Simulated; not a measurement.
**NiPt (P4/mmm): exchange couplings and spin waves by the force theorem**

These are results of DFT, PBE, all-electron PAW with datasets made for the crystal, scalar-relativistic, not measurements.

Command: `dft run input.yaml --threads 2 --pin off --max-ram 5120MiB --backend cpu --events-out ev --progress --plain --runs-dir out`

```yaml
crystal:
  lattice:
    - [2.7099397941, 0.0, 0.0]
    - [0.0, 2.7099397941, 0.0]
    - [0.0, 0.0, 3.57832]
  atoms:
    - { symbol: Ni, position: [0.5, 0.5, 0.5], spin: 0.7 }
    - { symbol: Pt, position: [0.0, 0.0, 0.0], spin: 0.3 }
magnetization:
  spin_polarized: true
kpoints:
  mp_grid: { grid: [12, 12, 7] }
  band_path:
    path:
      - [0.0, 0.0, 0.0]
      - [0.0, 0.5, 0.0]
      - [0.5, 0.5, 0.0]
      - [0.0, 0.0, 0.0]
      - [0.0, 0.0, 0.5]
      - [0.0, 0.5, 0.5]
      - [0.5, 0.5, 0.5]
      - [0.0, 0.0, 0.5]
      - [0.0, 0.5, 0.0]
    npoints: 8
scf:
  occupations: { method: fermi_dirac, width: 0.1 }
  lower_state_search: "off"
hamiltonian:
  xc: pbe
  pseudopotentials: { kind: all_electron, datasets: crystal }
output:
  eigenvalues: false
  eigenstates:
    nscf_kmesh: { grid: [12, 12, 7] }
    top_band: c21
    exchange_couplings: { magnetic: [{ species: Ni }] }
```

Log:

```
settings of this run that can trade accuracy for cost: output.eigenvalues: false. Do not mix this run's numbers with those of runs without the same settings; the input reference describes each key
hamiltonian.pseudopotentials.datasets: crystal makes datasets for this crystal and solves the spheres of its atoms anew in each pass: cutoff 340.0 eV, the density's 1360.0 eV; for an error of 0.50 meV an atom under PBE, 1.0 meV for the cell; an energy difference from a run of another recipe may be off by several times the error for the cell, under r2SCAN by more, where some 0.1 meV an atom stays a …
Engine: dft
Pseudopotentials: kind: all_electron
Pseudopotential: Ni, paw, valence charge 18, recommended cutoff 340 eV (normal), crystal/all_electron/pbe/scalar/gaussian/Ni, Koelling and Harmon's equation, gaussian nucleus
Pseudopotential: Pt, paw, valence charge 18, recommended cutoff 340 eV (normal), crystal/all_electron/pbe/scalar/gaussian/Pt, Koelling and Harmon's equation, gaussian nucleus
Functional definition: PBE
  parameter kappa = 0.804
  parameter beta = 0.06672455060314922
  exchange = pbe_x(kappa = kappa, mu = beta*pi^2/3)
  correlation = pbe_c(beta = beta)
Crystal: 2 atoms, lattice volume = 26.278 Å³
Basis set: ecut = 340 eV, 371 PW (Γ), exchange–correlation on 36×36×48 points (8 copies of the dense FFT grid, shifted against one another)
Bands: 23, of which v1, the nominal top of the filled ones, is band 18 counted from 1 (17 counted from 0)
Symmetry: 16 space group operations
Space group: P4/mmm (ITA 123), of the structure as read, at distance tolerance 3.0e-5 Å
Magnetic group: BNS 123.339 (UNI 999), of the structure as read, at distance tolerance 3.0e-5 Å
k-points: 112 of 1008
Non-local potential: Ni, projectors of the file, l = 0: 3, l = 1: 3, l = 2: 2
Non-local potential: Pt, projectors of the file, l = 0: 2, l = 1: 2, l = 2: 2
PAW form: soft (Blöchl's): semilocal exchange-correlation on the pseudo side does not see the compensation charge
PAW one-centre angular grid: Ni, 590 points (default); XC on its mesh's 1911 points in the sphere
PAW one-centre angular grid: Pt, 590 points (default); XC on its mesh's 1805 points in the sphere
Initial density: superposition of atomic densities (chi_scale 0.1, normalization cell)
Starting moments: Σ|m| = 1 μB on 2 of 2 sites
[...]
By the cutoff:   a pressure is off by up to 0.015 GPa (6 times that energy over an atom's volume, and 0.004 GPa: a bound that held against runs at twice the plane waves)
Past the cutoffs: a stress includes -0.0007 GPa for waves and charges beyond them
In the spheres:  the bands' charges fall short by 5.1e-7 e at most (sound up to 1e-3)
Fermi energy:    24.091792 eV
--- Per-component energies (eV) ---
  E_band       = -291.688503
  E_kinetic    = 374.790024
  E_local      = -2742.798170  (includes V_loc(G=0)·N_el)
  E_nonlocal   = -919.662471
  E_hartree    = 1512.061853
  E_xc         = -124.866335
  E_vxc        = -161.740499  (∫ρ·V_xc dr)
  E_paw        = -546230.582873  (= ΣΔE_a)
  E_vpaw       = -11367.472826  (= ΣTr[D̂ρ^β])
  E_ewald      = -5710.322807
  E_smearing   = -0.098868  (= −TS)
  E_closure    = 11501.068569  (closes the sum)
  Σ components = -542340.411077   (vs F -542340.411077, Δ=0.00e0)
  The terms above E_closure are by the made datasets' own strengths, without shells solved beside the bands.
--- Band table (eV; the first three rows and the last of 224) ---
  k-point 0 ↑: bands = ["-79.4156", "-74.4951", "-39.8543", "-39.7591", "-39.7591", "-28.6839", "-28.6030", "-28.6030", "14.3717", "17.9790", "18.0309", "20.9854", "20.9854", "21.8740", "22.4171", "23.0031", "23.8707", "23.9975", "23.9975", "27.0839", "34.9022"]
  k-point 1 ↑: bands = ["-79.4156", "-74.4951", "-39.8543", "-39.7590", "-39.7590", "-28.6867", "-28.6030", "-28.6030", "14.6438", "18.0488", "18.1376", "21.0780", "21.0780", "21.7643", "22.4755", "22.8997", "23.7518", "23.7518", "23.8027", "25.8550", "36.3136"]
  k-point 2 ↑: bands = ["-79.4155", "-74.4950", "-39.8542", "-39.7589", "-39.7589", "-28.6929", "-28.6031", "-28.6031", "15.3827", "18.2213", "18.3825", "21.3548", "21.3548", "21.5030", "22.6267", "22.6351", "23.1585", "23.1585", "23.6218", "23.7014", "37.8481"]
  k-point 111 ↓: bands = ["-78.5650", "-74.2797", "-39.0003", "-38.9907", "-38.9907", "-28.6712", "-28.6712", "-28.4028", "18.0624", "19.3025", "19.3025", "21.1323", "21.9895", "21.9895", "23.0793", "23.2224", "24.0397", "25.0889", "30.9494", "30.9494", "31.4939"]
settings of this run that can trade accuracy for cost: output.eigenvalues: false. Do not mix this run's numbers with those of runs without the same settings; the input reference describes each key
```

exchange_couplings.tsv:

```
# site	partner	cell_1	cell_2	cell_3	displacement_x_ang	displacement_y_ang	displacement_z_ang	distance_ang	coupling_mev
# format = dft-exchange-couplings/3
# nscf_kmesh_grid = 12 12 7
# n_bands = 39
# mesh_fermi_ev = 24.092
# occupation_method = fermi_dirac
# smearing_width_ev = 0.1
# xc_rung = gga
# a1_ang = 2.7099 0 0
# a2_ang = 0 2.7099 0
# a3_ang = 0 0 3.5783
# atom = 0 Ni magnetic 0.5 0.5 0.5 0.79925 0.3077 0.0070473 1
# atom = 1 Pt relaxed 0 0 0 0.1568 0.042313 -0.00018045 -
# moments = constrained
# kernel_scale = 1.0242
# constrained_moments_mub = 0.69162
# turning_moments_mub = 0.95606
# rigid_open_turn_ev = 0.015389
# field_residual = 0.011312
# moved_by_upper_bands = 0.0073524
# mean_field_moved_by_upper_bands = 4.2048e-05
# mean_field_temperature_k = 279.6
# mean_field_q_frac = 0 0 0
# ordering_temperature_k = 232.62
# no_stiffness = unsettled
# whole_within_ang = 12.524
0	0	-1	0	0	-2.7099	0	0	2.7099	3.441
0	0	0	-1	0	0	-2.7099	0	2.7099	3.441
0	0	0	1	0	0	2.7099	0	2.7099	3.441
0	0	1	0	0	2.7099	0	0	2.7099	3.441
0	0	0	0	-1	0	0	-3.5783	3.5783	0.16419
0	0	0	0	1	0	0	3.5783	3.5783	0.16419
0	0	-1	-1	0	-2.7099	-2.7099	0	3.8324	0.81047
0	0	-1	1	0	-2.7099	2.7099	0	3.8324	0.81047
0	0	1	-1	0	2.7099	-2.7099	0	3.8324	0.81047
0	0	1	1	0	2.7099	2.7099	0	3.8324	0.81047
0	0	-1	0	-1	-2.7099	0	-3.5783	4.4887	0.84196
0	0	-1	0	1	-2.7099	0	3.5783	4.4887	0.84196
0	0	0	-1	-1	0	-2.7099	-3.5783	4.4887	0.84196
0	0	0	-1	1	0	-2.7099	3.5783	4.4887	0.84196
0	0	0	1	-1	0	2.7099	-3.5783	4.4887	0.84196
0	0	0	1	1	0	2.7099	3.5783	4.4887	0.84196
0	0	1	0	-1	2.7099	0	-3.5783	4.4887	0.84196
0	0	1	0	1	2.7099	0	3.5783	4.4887	0.84196
0	0	-1	-1	-1	-2.7099	-2.7099	-3.5783	5.2433	0.54461
[...]
```

magnon_bands.tsv:

```
# distance_inv_ang	q_1	q_2	q_3	is_on_mesh	least_cost_mev	mode	energy_mev	sense
# format = dft-magnon-bands/1
# nscf_kmesh_grid = 12 12 7
# whole_turn_by_bands_mev = 3.4334
# magnetic_atoms = 0
# least_rotation_mev = 3.888
# least_rotation_q_frac = 0 0.083333 0
# least_rotation_pattern = 1 0
0	0	0	0	1	0	1	0	1
0.14491	0	0.0625	0	0	2.242	1	9.3801	1
0.28982	0	0.125	0	0	8.1138	1	33.947	1
0.43473	0	0.1875	0	0	15.495	1	64.828	1
0.57964	0	0.25	0	1	22.919	1	95.891	1
0.72455	0	0.3125	0	0	29.663	1	124.11	1
0.86946	0	0.375	0	0	34.798	1	145.59	1
1.0144	0	0.4375	0	0	38.274	1	160.13	1
1.1593	0	0.5	0	1	39.686	1	166.04	1
1.3042	0.0625	0.5	0	0	38.575	1	161.39	1
1.4491	0.125	0.5	0	0	38.775	1	162.23	1
1.594	0.1875	0.5	0	0	41.926	1	175.41	1
1.7389	0.25	0.5	0	1	44.397	1	185.75	1
1.8838	0.3125	0.5	0	0	44.839	1	187.6	1
2.0287	0.375	0.5	0	0	43.556	1	182.23	1
2.1737	0.4375	0.5	0	0	41.629	1	174.17	1
2.3186	0.5	0.5	0	1	40.798	1	170.69	1
2.5235	0.4375	0.4375	0	0	42.389	1	177.35	1
2.7284	0.375	0.375	0	0	46.54	1	194.72	1
2.9334	0.3125	0.3125	0	0	49.096	1	205.41	1
3.1383	0.25	0.25	0	1	44.935	1	188	1
3.3432	0.1875	0.1875	0	0	32.96	1	137.9	1
3.5482	0.125	0.125	0	0	16.693	1	69.843	1
3.7531	0.0625	0.0625	0	0	4.3121	1	18.041	1
3.958	0	0	0	1	0	1	0	1
4.0678	0	0	0.0625	0	0.90552	1	3.7886	1
4.1775	0	0	0.125	0	3.4046	1	14.245	1
4.2873	0	0	0.1875	0	7.0986	1	29.7	1
4.397	0	0	0.25	0	11.786	1	49.31	1
4.5068	0	0	0.3125	0	17.342	1	72.555	1
4.6165	0	0	0.375	0	23.133	1	96.786	1
4.7263	0	0	0.4375	0	27.73	1	116.02	1
4.836	0	0	0.5	0	29.504	1	123.44	1
4.9809	0	0.0625	0.5	0	29.127	1	121.86	1
5.1258	0	0.125	0.5	0	28.042	1	117.32	1
5.2707	0	0.1875	0.5	0	27.793	1	116.28	1
5.4156	0	0.25	0.5	0	29.22	1	122.25	1
[...]
```

In the table E = −Σ J e_i·e_j over ordered pairs, so positive J favours parallel moments; the file's long notes are left out. Convergence in k wasn't tested.

Site moments (μB): Ni1 0.68, Pt2 0.30. Cell moment 0.95 μB.

The magnetic group in the log treats spin as a scalar label, without spin–orbit coupling.

The runs typed with the search for lower states off end where their start leads. Spin–orbit coupling is left out although heavy atoms are present. The program couldn't verify every level among the many empty bands that the force theorem sums over. These are results for the start and cell typed. The real compound can order otherwise, in a larger cell, or not at all, since semilocal functionals at zero temperature often overstate magnetism.

It took 84 s on 2 threads of Intel(R) Xeon(R) CPU @ 2.60GHz (Ice Lake) (shared host), peak memory 1 GiB.
